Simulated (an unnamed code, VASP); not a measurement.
This is a calculation of AlCo3 for the unnamed code.

The input input.yaml:

```yaml
crystal:
  lattice:
    - [3.5986238423, 0.0, 0.0]
    - [0.0, 3.5986238423, 0.0]
    - [0.0, 0.0, 3.5986238423]
  atoms:
    - { symbol: Co, position: [0.0, 0.5, 0.5], spin: 2.0 }
    - { symbol: Co, position: [0.5, 0.0, 0.5], spin: 2.0 }
    - { symbol: Co, position: [0.5, 0.5, 0.0], spin: 2.0 }
    - { symbol: Al, position: [0.0, 0.0, 0.0] }
hamiltonian:
  xc: pbesol
  pseudopotentials: { kind: paw }
magnetization:
  spin_polarized: true
kpoints:
  mp_grid: { grid: [8, 8, 8] }
scf:
  occupations: { method: fermi_dirac, width: 0.05 }
output:
  forces: true
  stress: true
  eigenvalues: true
```

Potentials or basis: unnamed-code PAW.

Run with:

```console
$ dft run input.yaml --threads 1 --pin off --max-ram 3584MiB --backend cpu --events-out ev --progress --plain --runs-dir out
```

**Question.** Translate it to VASP 6.6.1. Potentials there: VASP PAW PBE potentials, release 64 (Co, Al).

**Answer.** As run (the cutoff follows the program's own potentials):

File INCAR:

```
ALGO = Fast ; EDIFF = 1E-7
ENCUT = 520 ; GGA = PS
ISIF = 2 ; ISMEAR = -1
ISPIN = 2 ; LASPH = True
LCHARG = False ; LMAXMIX = 4
LORBIT = 11 ; LREAL = False
LWAVE = False ; MAGMOM = 2 2 2 0
NBANDS = 27 ; NELM = 150
PREC = Accurate ; SIGMA = 0.05
```

Contents of KPOINTS:

```
k-points
0
Gamma
  8 8 8
```

POSCAR

```
AlCo3
1.0
    3.5986238423      0.0000000000      0.0000000000
    0.0000000000      3.5986238423      0.0000000000
    0.0000000000      0.0000000000      3.5986238423
Co Al
3 1
Direct
    0.0000000000      0.5000000000      0.5000000000
    0.5000000000      0.0000000000      0.5000000000
    0.5000000000      0.5000000000      0.0000000000
    0.0000000000      0.0000000000      0.0000000000
```

Potentials or basis: VASP PAW PBE potentials, release 64 (Co, Al).

Run with:

```bash
$ cat potpaw_PBE.64/Co/POTCAR potpaw_PBE.64/Al/POTCAR > POTCAR
$ mpirun -np 1 vasp_std > vasp.out
```

Both were run:

|  | VASP | unnamed code | unnamed code less VASP |
| --- | --- | --- | --- |
| gap on the k mesh at the Fermi level (eV) | none | none | - |
| pressure (GPa) | -10.9 | -10.7 | +0.19 |
| net moment per atom (μB) | 0.96 | 0.97 | +0.007 |
| size of the moment on the site where the two differ most (μB) | 1.32 | 1.35 | +0.029 |

Site moments also hang on the region over which each program counts them. A gap of «none» marks a metal or a gap that the smearing closes. The two sets of potentials don't hold the same shells in valence.

Caveats: the PAW data sets were made with another functional, which shifts forces and pressure a little (VASP); the PAW data sets come from PBE, with cores solved anew for the run's functional, which leaves a small shift of forces and pressure (unnamed code).

Time and hardware:

- unnamed code: 7.3 s of wall time on 1 thread of an Intel Xeon at 2.3 GHz, started by `dft run input.yaml --threads 1 --pin off --max-ram 3584MiB --backend cpu --events-out ev --progress --plain --runs-dir out`.

Each run was timed once on a host shared with other jobs, which can slow it. A run may also have computed things that aren't shown. The unnamed code was a development build.
